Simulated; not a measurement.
## Formation energy of EuMg2Sb2

Computed with an electronic-structure code (plane waves, PAW, 420 eV cutoff): PBE, scalar-relativistic, collinear spin, 8×8×4 k-mesh, Gaussian smearing of 0.05 eV; PAW files: the program's generated set soft_2.

The chain of runs began from a cell as deposited in COD, expanded in volume.

Symmetry: P-3m1, No. 164, trigonal system. Conventional cell: a = 4.726 Å, b = 4.726 Å, c = 7.672 Å, α = 90.00°, β = 90.00°, γ = 120.00°. Eu (site symmetry -3m) is surrounded by 6 Sb at 3.33 Å. Mg (site symmetry 3m) is surrounded by 4 Sb at 2.88 to 2.93 Å. Around Sb (site symmetry 3m) lie 4 Mg at 2.88 to 2.93 Å. (Shells end 15 % past the nearest neighbour.)

The elements were computed in their standard states with the same datasets, cutoff and functional. The compound's run is ferromagnetic, with site spin moments Eu 6.87 μB. Absolute energies hang on the potentials; compare differences alone.

Energy of the relaxed cell (5 atoms, smearing extrapolated to zero): -25586.818 eV. Elements, in eV/atom: Eu -8766.469, Mg -1923.800, Sb -6484.489.

Q: What is the formation energy?

A: [-25586.818 − (1 × -8766.469 + 2 × -1923.800 + 2 × -6484.489)] / 5 = -0.75 eV/atom, or -73 kJ per mole of atoms.

The value is for 0 K, without zero-point energy. A negative value shows stability against the elements alone, not against other compounds or structures.

Bader charges against formal ones: Eu +1.29 (+2), Mg +1.47 (+2), Sb −2.12 (−3). The cations give up 71 % of the formal charge; Bader charges stay under formal ones because the anions' density reaches into the cations' basins.

Formal charges Eu²⁺, Mg²⁺, Sb³⁻ leave Eu²⁺ with an open 4f⁷ shell. The run still finds no gap: within 0.1 eV of the Fermi level the projected states are 84 % Eu 4f.

These numbers lack spin–orbit coupling. The run wasn't fully tested for a lower electronic state. Site moments are of spin, integrated over atomic spheres.

The run behind this (5 atoms in its input, 3 SCF iterations) took 59 s on 4 threads of Arm Neoverse V2, with a peak memory of 1.4 GiB. The command was `dft run input.yaml --threads 4 --pin off --max-ram 7168MiB --backend cpu --events-out ev --progress --plain --runs-dir out`. The host was shared, so the time is rough. The program was a development build.
